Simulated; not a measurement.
MgTe: equation of state with LDA

The system is MgTe.

```
Te Mg
1.0
     0.00000    2.97240    2.97240
     2.97240    0.00000    2.97240
     2.97240    2.97240    0.00000
Te Mg
1 1
Cartesian
  2.9724 2.9724 2.9724
  0.0000 0.0000 0.0000
```

The cell comes from a database or a generator and needn't be the stable form of this composition.

- Program: an electronic-structure code
- Task: equation of state
- Functional: LDA
- Potentials or basis: built-in PAW
- Cutoff: 420 eV
- Density cutoff: 1680 eV
- k mesh: 8 × 8 × 8
- Occupations: fermi-dirac, width 0.05 eV
- Spin: no spin polarisation

- Equilibrium volume: 24.97 Å³/atom
- Bulk modulus: 53 GPa
- Pressure derivative of the bulk modulus: 4.3

Energy against volume, from the lowest point:
```
volume (Å³/atom)  energy (meV/atom)
          24.686               0.19
          25.211               0.00
          25.736               3.29
          26.262               9.70
          26.787              18.91
          27.312              30.62
          27.837              44.57
```

All runs of the series together: 9.1 s on 2 threads of Intel(R) Xeon(R) Platinum 8375C CPU @ 2.90GHz (Ice Lake), on a shared host.

Spin-orbit coupling is left out, which matters for the levels of Te.
